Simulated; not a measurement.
Set up this calculation, as the native input.

```
Task                : relaxation of cell and atoms
Functional          : PBEsol
Dispersion          : D4
Potentials or basis : all-electron LAPW, scalar-relativistic
Basis error allowed : 0.001 eV/atom
k mesh              : 8 × 8 × 8
Occupations         : fermi-dirac, width 0.05 eV
Spin                : no spin polarisation
```

SnSb (Stistaite):

```
Sb Sn
1.0
     2.15341    1.24327    3.57375
    -2.15341    1.24327    3.57375
     0.00000   -2.48655    3.57375
Sb Sn
1 1
Direct
  0.50000 0.50000 0.50000
  0.00000 0.00000 0.00000
```

The input as run:

input.yaml

```yaml
crystal:
  lattice:
    - [2.1534146819, 1.2432745463, 3.5737473948]
    - [-2.1534146819, 1.2432745463, 3.5737473948]
    - [0.0, -2.4865490925, 3.5737473948]
  atoms:
    - { symbol: Sb, position: [0.5, 0.5, 0.5] }
    - { symbol: Sn, position: [0.0, 0.0, 0.0] }
kpoints:
  mp_grid: { grid: [8, 8, 8] }
scf:
  occupations: { method: fermi_dirac, width: 0.05 }
hamiltonian:
  xc: pbesol
  dispersion: d4
  pseudopotentials: { kind: all_electron, lapw: { basis_error: 0.001 } }
output:
  forces: true
  stress: true
relax:
  f_tol: 0.005
  max_steps: 60
  cell: {}
```

Potentials or basis: all-electron LAPW, scalar-relativistic.

Run with:

```bash
$ dft run input.yaml --threads 1 --pin off --max-ram 3072MiB --backend cpu --events-out ev --progress --plain --runs-dir out
```

Results of the run:

The relaxed volume is 27.50 Å³/atom, the relaxed cell is a = 4.269 Å, b = 4.269 Å, c = 4.269 Å, α = 60.00°, β = 60.00°, γ = 60.00° and the space group after relaxing (to 0.05 Å) is Fm-3m (No. 225). The energy gained by relaxing is 10.5 meV/atom and the ionic steps are 5. The pressure after relaxing is 0.0 GPa.

It took 56 s on 1 thread of Intel(R) Xeon(R) Platinum 8488C (Sapphire Rapids), with other jobs on the host, peak memory 0.47 GiB.
